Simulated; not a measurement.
# GaP: from supercell energies to defect levels (Zn on the Ga site)

Theory: DFT PBE, scalar-relativistic, plane waves, PAW. (420 eV cutoff, 2×2×2 k-mesh, Gaussian smearing of 0.01 eV, collinear spin in charge 0 alone)

Host crystal, relaxed:

```
CELL_PARAMETERS angstrom
0.00000 2.75256 2.75256
2.75256 0.00000 2.75256
2.75256 2.75256 0.00000
ATOMIC_POSITIONS crystal
Ga 0.00000 0.00000 0.00000
P 0.75000 0.75000 0.75000
```

The Zn on the Ga site was set at (0.000, 0.000, 0.000) of the host cell, in a supercell of 54 sites (1126 Å³), relaxed at fixed cell in each charge q, from a start with the atoms near it displaced at random. The host's Kohn–Sham gap is 1.58 eV and its static dielectric constant 12.9 (mean). For each charge: the supercell's free energy over the neutral one with q electrons exchanged at the valence band top, F(q) − F(0) + qE_v; the image-charge term; and the term that aligns the potential far from the defect with the host's.

| q | F(q) − F(0) + qE_v (eV) | image charge (eV) | alignment (eV) |
| --- | --- | --- | --- |
| 0 | 0.000 | 0.000 | 0.000 |
| -1 | -0.021 | 0.156 | 0.019 |

Problem. Add the terms and find the levels between neighbouring charges, ε(q/q′) = [A(q′) − A(q)]/(q − q′), with and without the two corrections.

Solution. A(q): 0.000 eV for 0, 0.153 eV for -1.
| level | corrected (eV over E_v) | uncorrected (eV) |
| --- | --- | --- |
| (0/-1) | 0.15 | -0.02 |

As a check, a point charge in a simple cubic cell of this volume has q²αe²/(2εL) = 0.153 q² eV (e² = 14.40 eV Å, α = 2.837, L = 10.40 Å); the shape of the real cell can change it somewhat. The term grows as q², so it pushes donor levels down and acceptor levels up.

Problem. Which of these charges is lowest with the Fermi level at the valence band top, at mid-gap and at the conduction band bottom?

Solution. The line A(q) + qE_F that lies lowest gives the charge: 0 at E_F = 0.00 eV, -1 at E_F = 0.79 eV, -1 at E_F = 1.58 eV. In charge 0 the cell has partly filled levels, from a carrier spread over the host's bands, a defect level that the small cell broadens into a band, or a degenerate defect level, so the levels beside it are doubtful. Charges beyond those computed could lie lower near the band edges.

Problem. The neutral defect forms at 0.87 eV with atoms taken from and returned to the elements. What are the formation energies at those three Fermi levels, and what share of sites would hold the defect at 1200 K with E_F at mid-gap, if the host still stood at that temperature?

Solution. E_f = E_f(0) + A(q) + qE_F = 0.87, 0.23, -0.56 eV. With E_f this low the dilute formula fails: the defect would form in large numbers and pin the Fermi level, or these chemical potentials lie outside the host's range of stability. Both elements stand at their elemental potentials, a limit that the host or competing compounds often put out of reach. The small cell and the narrow Kohn–Sham gap leave errors of tenths of an eV or more.

Cost: 3 runs of about 120 core-minutes in all, on Intel Xeon Processor @ 2.50GHz (Skylake/Cascade Lake) (shared hosts).